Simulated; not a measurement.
# HoSi2Ir2 (I4/mmm): notebook, part 2 of 2

## (3) Band structure, PBEsol, non-collinear spin, ferromagnetic start, spin-orbit coupling

Input file input.yaml:

```yaml
crystal:
  lattice:
    - [-2.021, 2.021, 4.8535]
    - [2.021, -2.021, 4.8535]
    - [2.021, 2.021, -4.8535]
  atoms:
    - { symbol: Ir, position: [0.25, 0.75, 0.5], spin: 0.6, spin_axis: [0.0, 0.0, 0.6] }
    - { symbol: Ir, position: [0.75, 0.25, 0.5], spin: 0.6, spin_axis: [0.0, 0.0, 0.6] }
    - { symbol: Ho, position: [0.0, 0.0, 0.0], spin: 4.0, spin_axis: [0.0, 0.0, 4.0] }
    - { symbol: Si, position: [0.625, 0.625, 0.0] }
    - { symbol: Si, position: [0.375, 0.375, 0.0] }
hamiltonian:
  xc: pbesol
  pseudopotentials: { kind: paw_fr }
magnetization:
  noncollinear: true
  spin_orbit: true
kpoints:
  mp_grid: { grid: [7, 7, 7] }
  band_path:
    path:
      - [[0.0, 0.0, 0.0], [0.0, 0.0, 0.5], [-0.0866947031, 0.0866947031, 0.5], [-0.2933473515, 0.2933473515, 0.2933473515], [0.0, 0.0, 0.0], [0.5, 0.5, -0.5], [0.2933473515, 0.7066526485, -0.2933473515], [0.0, 0.5, 0.0], [0.25, 0.25, 0.25], [0.5, 0.5, -0.0866947031], [0.5, 0.5, -0.5]]
      - [[0.0, 0.0, 0.5], [0.25, 0.25, 0.25]]
    npoints: 14
scf:
  occupations: { method: fermi_dirac, width: 0.05 }
  n_extra_bands: 12
output:
  forces: true
  stress: true
  eigenvalues: true
  fatbands: true
```

Potentials or basis: built-in PAW.

Launch:

```sh
$ dft run input.yaml --threads 2 --pin off --max-ram 5632MiB --backend cpu --events-out ev --progress --plain --runs-dir out
```

Standard output:

```text
Warning: output.stress: scf.convergence.dr2_threshold = 1e-7 eV (the SCF's general default) is looser than the 5e-10 eV advised for a printed stress (1e-10 eV for each atom of the cell: 5). What an SCF threshold leaves in a stress goes as its square root, and in the free energy as the threshold itself, and one threshold admits the most on a small cell: of the crystals measured, under no hybrid functional and no lock of the moments, on runs that ended without the residual-converged pass, on stresses that held no estimate of that error, the worst erred by over 100 MPa in a component at 1e-7 eV an atom and by under 5 at 1e-10. Set scf.convergence.dr2_threshold to 5e-10 eV or tighter. The threshold is an SCF's pass mark: one that does not reach it within its budget of iterations ends unconverged, or closes short of it on a stop that the run arms, and scf.convergence.dr2_threshold's page says what that costs each kind of run
Warning: RAYON_NUM_THREADS=2 ignored (pool sized by the plan → 2); use --threads N
Ho: projections on atomic orbitals take those of the free atom [Kr 4d10] 4f11 5s2 5p6 5d0 6s2, of charge +0.00 (hamiltonian.pseudopotentials.projection_atoms); the dataset's partial waves leave at most 4.4e-4 of an orbital's norm unspanned inside its sphere
scf.n_extra_bands = 12 over 63 filled bands (N_el = 63.0): the run solves 75 bands
Engine: dft, x86_64-unknown-linux-gnu
Pseudopotentials: kind: paw_fr
Pseudopotential: Ir, paw_fr, valence charge 17, recommended cutoff 420 eV (normal), Ir.paw#standard-fr
[... 95 lines left out ...]
--- Stress (GPa, compression-positive) ---
        3.384355       0.000000       0.000000
        0.000000       3.384355      -0.000000
        0.000000       0.000000       7.374758
  P = ⅓ Tr σ = 4.7145 GPa (47.145 kbar)
--- Band table (eV; the first three rows and the last of 40) ---
  k-point 0: bands = ["-74.4802", "-74.4783", "-74.4579", "-74.4560", "-41.4661", "-41.4650", "-41.3931", "-41.3920", "-30.0487", "-28.5982", "-28.1372", "-28.1345", "-27.8446", "-27.8442", "-27.8351", "-27.8323", "-27.7932", "-27.7928", "-8.4902", "-8.0843", "-3.5429", "-3.2772", "-2.9177", "-2.5739", "5.7649", "5.7726", "8.9322", "8.9336", "10.5891", "10.5986", "11.9324", "11.9349", "12.1667", "12.1964", "12.3779", "12.4063", "14.4822", "14.5499", "14.5574", "14.6107", "14.7234", "14.7260", "14.7290", "14.8427", "14.8433", "14.8609", "15.3411", "15.3676", "15.4161", "15.6992", "15.9097", "15.9780", "15.9838", "16.2723", "16.2911", "16.8947", "16.9144", "16.9155", "16.9752", "17.2991", "17.4246", "17.4724", "17.5008", "17.6270", "18.1077", "18.1218", "18.2422", "18.3600", "18.4202", "18.4415", "20.6215", "20.7080", "20.7568", "20.8845", "21.2887"]
  k-point 1: bands = ["-74.4781", "-74.4762", "-74.4600", "-74.4581", "-41.4594", "-41.4582", "-41.4002", "-41.3990", "-30.0477", "-28.5974", "-28.1119", "-28.1092", "-27.8709", "-27.8680", "-27.8387", "-27.8383", "-27.7923", "-27.7922", "-8.4986", "-8.0904", "-3.5713", "-3.2883", "-2.9230", "-2.6074", "6.2009", "6.2140", "9.1314", "9.1332", "10.8918", "10.9038", "11.7688", "11.7829", "12.3790", "12.3945", "12.5792", "12.6078", "13.5824", "13.6094", "13.8554", "13.8998", "14.5168", "14.7068", "14.7700", "14.8588", "15.1708", "15.1978", "15.2842", "15.4793", "15.5900", "15.6858", "15.7722", "15.8094", "15.8282", "16.0242", "16.0755", "16.3346", "16.3363", "16.6171", "16.6591", "17.3119", "17.3408", "17.4227", "17.4537", "17.5114", "18.0918", "18.2057", "18.2519", "18.4099", "18.7358", "18.7757", "19.0916", "19.2638", "21.4711", "21.6234", "21.9046"]
  k-point 2: bands = ["-74.4734", "-74.4714", "-74.4647", "-74.4628", "-41.4444", "-41.4432", "-41.4160", "-41.4148", "-30.0456", "-28.5959", "-28.0674", "-28.0649", "-27.9604", "-27.9567", "-27.8116", "-27.8115", "-27.7802", "-27.7800", "-8.5164", "-8.1032", "-3.6279", "-3.3100", "-2.9330", "-2.6729", "7.2239", "7.2416", "9.5381", "9.5402", "10.6359", "10.6443", "11.9042", "11.9122", "12.3092", "12.3325", "12.9764", "12.9776", "13.2479", "13.2544", "13.3315", "13.3430", "14.4446", "14.5448", "14.5740", "14.7503", "14.8190", "14.8633", "15.0749", "15.1793", "15.3600", "15.4019", "15.4321", "15.5737", "15.7425", "15.8558", "15.8603", "16.1468", "16.1541", "16.2260", "16.2714", "17.0447", "17.0873", "17.3020", "17.4578", "17.5520", "18.0795", "18.1720", "18.3616", "18.4250", "18.6711", "18.7627", "19.0559", "19.0596", "21.8057", "21.9495", "22.3309"]
  k-point 39: bands = ["-74.4791", "-74.4772", "-74.4590", "-74.4571", "-41.4626", "-41.4614", "-41.3968", "-41.3957", "-30.0501", "-28.6046", "-28.1231", "-28.1202", "-27.8510", "-27.8483", "-27.8420", "-27.8416", "-27.7931", "-27.7878", "-8.4959", "-8.0922", "-3.5530", "-3.3063", "-2.9555", "-2.5850", "7.0903", "7.1155", "7.6444", "7.6509", "10.9536", "10.9745", "12.0056", "12.0121", "12.1745", "12.1819", "12.4727", "12.4805", "13.3717", "13.3916", "13.6436", "13.6768", "14.1643", "14.2311", "14.4941", "14.6529", "14.7648", "14.7806", "14.8521", "14.9814", "15.4398", "15.5742", "15.7360", "16.0718", "16.1118", "16.5031", "16.5439", "16.7976", "16.8905", "17.3174", "17.3883", "17.5434", "17.9745", "18.0327", "18.2742", "18.3850", "18.5290", "18.6747", "18.7151", "18.8993", "20.1569", "20.3046", "20.6891", "20.8917", "20.9832", "21.1772", "21.5522"]
```

Run time: 3.1 min. Hardware: 2 threads of Intel Xeon Platinum 8259CL at 2.50GHz (Skylake/Cascade Lake), shared host; peak memory 1.2 GiB.

What came out:

* Free energy: -36129.5798 eV
* Pressure: 4.7 GPa
* Band gap on the k mesh: none (metal or under the smearing width)
* Net moment: 3.41 μB per cell
* Absolute moment: 3.55 μB per cell

Stress tensor (GPa, compression positive):
```
3.38 0.00 0.00
0.00 3.38 0.00
0.00 0.00 7.37
```

Levels at the corners of the path, in eV from the Fermi level:
| point | band 61 | band 62 | band 63 | band 64 | band 65 | band 66 | band 67 | band 68 |
| --- | --- | --- | --- | --- | --- | --- | --- | --- |
| Γ | -0.51 | -0.46 | -0.44 | -0.31 | 0.17 | 0.19 | 0.31 | 0.42 |
| X | -1.38 | -0.66 | -0.51 | -0.40 | 0.13 | 0.17 | 0.40 | 0.44 |
| Y | -0.66 | -0.56 | -0.41 | -0.39 | 0.17 | 0.18 | 0.40 | 0.45 |
| S | -0.14 | -0.02 | 0.06 | 0.20 | 0.39 | 0.41 | 0.55 | 0.84 |
| Γ | -0.51 | -0.46 | -0.44 | -0.31 | 0.17 | 0.19 | 0.31 | 0.42 |
| Z | -0.06 | 0.00 | 0.06 | 0.32 | 0.47 | 0.48 | 0.55 | 0.60 |
| S1 | -0.14 | -0.02 | 0.06 | 0.20 | 0.39 | 0.41 | 0.55 | 0.84 |
| N | -0.52 | -0.40 | 0.09 | 0.19 | 0.24 | 0.28 | 0.42 | 0.48 |
| P | -1.52 | -0.65 | -0.51 | -0.40 | 0.13 | 0.17 | 0.41 | 0.44 |
| Y1 | -0.66 | -0.56 | -0.41 | -0.39 | 0.17 | 0.18 | 0.40 | 0.45 |
| Z | -0.06 | 0.00 | 0.06 | 0.32 | 0.47 | 0.48 | 0.55 | 0.60 |
| X | -1.38 | -0.66 | -0.51 | -0.40 | 0.13 | 0.17 | 0.40 | 0.44 |
| P | -1.52 | -0.65 | -0.51 | -0.40 | 0.13 | 0.17 | 0.41 | 0.44 |

Moments on the atoms (μB; x, y, z):
```
Ir   0.00  0.00  0.00
Ir   0.00  0.00  0.00
Ho   0.00  0.00  3.32
Si   0.00  0.00 -0.01
Si   0.00  0.00 -0.01
```

Caveat: the magnetic or orbital state may not be the lowest; without U or exact exchange the f levels are misplaced, which can close gaps and shift moments and volumes; the PAW data sets come from PBE, with cores solved anew for the run's functional, which leaves a small shift of forces and pressure; the thresholds are loose for stress. The state reached can hang on the start; a lower one may exist.
